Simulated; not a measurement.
**SrGaSiH, a database entry at a rescaled volume**

```
CELL_PARAMETERS angstrom
2.07859 3.60022 0.00000
-2.07859 3.60022 0.00000
0.00000 0.00000 4.96556
ATOMIC_POSITIONS crystal
Sr 0.00000 0.00000 0.00000
Ga 0.66670 0.66660 0.54940
H 0.66670 0.66660 0.90310
Si 0.33330 0.33340 0.44440
```

Level: PBE, no spin polarisation; 420 eV; 7×7×5 Γ-centred mesh; gaussian occupations (width 0.1142 eV); the program, fixed geometry.

Q: Which element gives electrons and which takes them?

A: Bader charges in e: Sr +1.36, Ga +0.12, Si -0.90, H -0.58. In the mean Sr gives up most and Si takes most.

Q: What does the stress say?

A: The pressure is 1.3 GPa (compression positive), so with the atoms held at these fractions the cell would first expand.

Q: What do density and ELF say about some of the short contacts?

A: Ga–H at 1.76 Å: least valence density 0.52 e/Å³ and ELF 0.41 there. Sr–H at 2.45 Å: least valence density 0.15 e/Å³ and ELF 0.13 there, a closed-shell (ionic or weak) contact. These are pseudo-fields; inside the PAW spheres they differ from the all-electron ones.

Q: What is the band gap?

A: The gap is 0.46 eV, indirect (the least direct gap found is 1.26 eV).

Origin: a database entry at a rescaled volume. Caveats: the mesh misses a band edge that the path finds.

The run behind this (4 atoms in its input) needed 39 s of wall time on one thread (processor not recorded). The program was a development build.
